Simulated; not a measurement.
# Varying the input for Re

The reference input for the program (plane-wave DFT with PAW):

```yaml
crystal:
  lattice:
    - [2.7653363785, 0.0, 0.0]
    - [-1.3826681893, 2.3948515538, 0.0]
    - [0.0, 0.0, 4.47357663]
  atoms:
    - { symbol: Re, position: [0.33333333, 0.66666667, 0.25] }
    - { symbol: Re, position: [0.66666667, 0.33333333, 0.75] }
basis:
  ecutwfc: 420
kpoints:
  mp_grid: { grid: [9, 9, 6] }
hamiltonian:
  xc: pbe
scf:
  occupations: { method: gaussian, width: 0.1 }
output:
  forces: true
  stress: true
  eigenvalues: true
```

Command:

```bash
dft run input.yaml --threads 1 --pin off --max-ram 1331MiB --backend cpu --events-out ev --progress --plain --runs-dir out
```

The run converges in 6 SCF iterations on 48 irreducible k-points: pressure 3.49 GPa, no gap.

The inputs are trials, many of them unsound on purpose. Their numbers show the effect of the settings and aren't properties of the material. Each trial's input is given as a difference from the reference's; energies are extrapolated to zero smearing where there is one, and pressure is positive in compression. Charged cells sit in a uniform background, and their pressures hang on that convention.

Trial 1 (strained):

```diff
 crystal:
   lattice:
-    - [2.7653363785, 0.0, 0.0]
-    - [-1.3826681893, 2.3948515538, 0.0]
-    - [0.0, 0.0, 4.47357663]
+    - [2.7199352685, -0.0043525807, -0.012419802]
+    - [-1.3637370797, 2.3792262919, 0.0451207909]
+    - [-0.0200919268, 0.0726854436, 4.4030106632]
 kpoints:
-  mp_grid: { grid: [9, 9, 6] }
+  mp_grid: { grid: [3, 3, 2] }
 hamiltonian:
-  xc: pbe
+  xc: pw92
 scf:
+  eigensolver: { real_solve: false }
+  max_iter: 50
```

The run converges in 7 SCF iterations on 10 irreducible k-points: pressure 14.68 GPa, largest force 0.208 eV/Å, no gap.

Trial 2:

```diff
 crystal:
   lattice:
-    - [2.7653363785, 0.0, 0.0]
-    - [-1.3826681893, 2.3948515538, 0.0]
-    - [0.0, 0.0, 4.47357663]
+    - [2.6236179314, 0.0, 0.0]
+    - [-1.3118089657, 2.2721197784, 0.0]
+    - [0.0, 0.0, 4.2443139847]
 basis:
-  ecutwfc: 420
+  ecutwfc: 40
 hamiltonian:
-  xc: pbe
+  xc: revpbe
+  hubbard:
+    sites: [{ species: Re, l: d, u: 8.7, j: 0.59 }]
+    projectors: ortho-atomic
 scf:
+  max_iter: 89
+magnetization:
+  spin_polarized: true
+  initial_magnetization: 0.0
+  spin_locking: { lock_magnetization: hard }
```

The program refuses the input:

```text
Error: inconsistent input (basis.ecutwfc, kpoints): the smallest per-k basis holds n_pw = 11 plane waves (k-point 40, counted from 0 among those solved) but the deck needs at least 16 band(s) per channel, and no run solves more bands than the smallest per-k basis has plane waves …
```

Trial 3:

```diff
+total_charge: -0.1
 hamiltonian:
-  xc: pbe
+  xc: pw92
+  hubbard:
+    sites: [{ species: Re, l: d, u: 3.1, j: 0.58 }]
+    projectors: atomic
```

The run converges in 6 SCF iterations on 48 irreducible k-points: pressure -24.16 GPa (with the neutralising background of the charged cell), no gap. It warns that the count of filled bands differs between k-points. Under a U the state reached may not be the lowest.

Trial 4:

```diff
-basis:
-  ecutwfc: 420
+basis: {}
 hamiltonian:
+  dispersion: d3bj
```

The run converges in 6 SCF iterations on 48 irreducible k-points: pressure -3.76 GPa, no gap.

Trial 5:

```diff
 scf:
-  occupations: { method: gaussian, width: 0.1 }
+  occupations: { method: gaussian, width: 0.096 }
+relax:
+  adjacent_minimum: "off"
+  f_tol: 0.03
+  max_steps: 5
```

The relaxation ends after 1 step and 6 SCF iterations, 0.00 meV per atom in free energy under its start, at 14.81 Å³/atom: energy 0.02 meV per atom above the reference, pressure 3.48 GPa, no gap. It warns that the SCF threshold is loose for the stress.

Trial 6:

```diff
+total_charge: -2
 hamiltonian:
+  dispersion: d3bjatm
```

The run converges in 6 SCF iterations on 48 irreducible k-points: pressure -42.89 GPa (with the neutralising background of the charged cell), no gap.

Trial 7:

```diff
 hamiltonian:
-  xc: pbe
+  xc: pbesol
+  dispersion: d3bj
 scf:
-  occupations: { method: gaussian, width: 0.1 }
+  occupations: { method: fermi_dirac, width: "0.01 Ry" }
+accuracy: high
```

The run converges in 8 SCF iterations on 48 irreducible k-points: pressure -13.66 GPa, no gap.

Trial 8:

```diff
-basis:
-  ecutwfc: 420
+basis: {}
 kpoints:
-  mp_grid: { grid: [9, 9, 6] }
+  mp_grid: { grid: [1, 6, 6], shift: [0, 0, 0.5] }
 hamiltonian:
+  pseudopotentials: { kind: nc }
 output:
-  stress: true
+  stress: false
+magnetization:
+  noncollinear: true
+  spin_orbit: true
```

The program refuses the input:

```text
Error: inconsistent input (magnetization.spin_orbit, hamiltonian.pseudopotentials.kind): true requires a fully-relativistic hamiltonian.pseudopotentials.kind (nc_fr or paw_fr), or kind: all_electron without datasets and paw, which then solves Dirac's equation on LAPW. paw_fr resolves this project's PAW files (source: dft) by j as it reads them
```

Next try, with these keys changed back:

```diff
-magnetization:
-  noncollinear: true
-  spin_orbit: true
```

The run converges in 7 SCF iterations on 12 irreducible k-points: at 980 eV, the cutoff that these potentials take when none is typed, largest force 1.592 eV/Å, no gap. It warns that the mesh lowers the symmetry.

Trial 9 (one atom moved):

```diff
 crystal:
   atoms:
-    - { symbol: Re, position: [0.66666667, 0.33333333, 0.75] }
+    - { symbol: Re, position: [0.7389905986, 0.3333333333, 0.75] }
 basis:
+  ecutrho_ratio: 8
 kpoints:
-  mp_grid: { grid: [9, 9, 6] }
+  mp_grid: { grid: [6, 6, 4] }
 hamiltonian:
+  dispersion: d3bj
 scf:
+  mixing: { ndim: 3, preconditioner: none }
+  initial_density: { chi_scale: 0, normalization: atom }
+  max_iter: 96
 output:
-  forces: true
+  forces: false
```

The run converges in 6 SCF iterations on 60 irreducible k-points: pressure -2.06 GPa, no gap.

Trial 10:

```diff
 basis:
-  ecutwfc: 420
+  ecutwfc: 190
 hamiltonian:
-  xc: pbe
+  xc: blyp
 scf:
+  eigensolver: { mixed_precision: false }
+  max_iter: 95
```

The run converges in 6 SCF iterations on 48 irreducible k-points: pressure 11.04 GPa (unreliable at so low a cutoff), no gap. It warns that the cutoff lies under the recommended one, 420 eV for these potentials.

Cost: 10 of the runs behind this (inputs of 2 atoms) took 1.4 to 3.8 s of wall time each (median 2.9 s), on one thread (processor not recorded). Among them: BLYP single point, 1.4 s; PBE single point (2 runs), 1.9 to 2.8 s each; PBE+D3(BJ) single point (2 runs), 2.6 to 3.5 s each; PBEsol+D3(BJ) single point, 3.1 s; PBE+D3(BJ)+ATM single point, 3.4 s; PBE relaxation, 3.4 s. The times give a sense of scale, and aren't a controlled comparison. The program was a development build.
